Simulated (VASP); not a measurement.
Li3BrO:

```
Br O Li
1.0
     4.05600    0.00000    0.00000
     0.00000    4.05600    0.00000
     0.00000    0.00000    4.05600
Br O Li
1 1 3
Direct
  0.50000 0.50000 0.50000
  0.00000 0.00000 0.00000
  0.00000 0.00000 0.50000
  0.00000 0.50000 0.00000
  0.50000 0.00000 0.00000
```

| Item | Value |
| --- | --- |
| Program | VASP 6.6.1 |
| Task | relaxation of cell and atoms |
| Functional | PW91 |
| Potentials or basis | VASP PAW PBE potentials, release 64 (Br_GW, O_GW, Li_sv_GW) |
| Cutoff | 680 eV |
| k mesh | 7 × 7 × 7 |
| Occupations | gaussian, width 0.05 eV |
| Spin | no spin polarisation |

At the start: pressure -2.4 GPa; volume 13.35 Å³/atom.

Question: How do energy, volume and symmetry change on relaxing?

Answer: Over 3 steps the energy falls by 5.2 meV/atom and the volume is 12.59 Å³/atom (-5.7 %); space group Pm-3m (No. 221, to 0.05 Å).

The path:
| step | energy change (eV) | largest force (eV/Å) | pressure (GPa) | volume (Å³) |
| --- | --- | --- | --- | --- |
| 1 | 0.0000 | 0.0000 | -2.44 | 66.73 |
| 2 | -0.0017 | 0.0000 | -2.37 | 66.61 |
| 3 | -0.0258 | 0.0000 | 0.17 | 62.95 |

Final structure:
```xyz
5
Lattice="3.9780 0.0000 0.0000 0.0000 3.9780 0.0000 0.0000 0.0000 3.9780" Properties=species:S:1:pos:R:3 pbc="T T T"
Br    1.9890    1.9890    1.9890
O     0.0000    0.0000    0.0000
Li    0.0000    0.0000    1.9890
Li    0.0000    1.9890    0.0000
Li    1.9890    0.0000    0.0000
```

Caveat: the PAW data sets were made with another functional, which shifts forces and pressure a little.

Cost: the PW91 cell relaxation behind this (5 atoms in its input) took 2 min of wall time on one MPI rank of Intel Xeon Platinum 8488C (Sapphire Rapids). The host was shared with other jobs, which can slow a run.
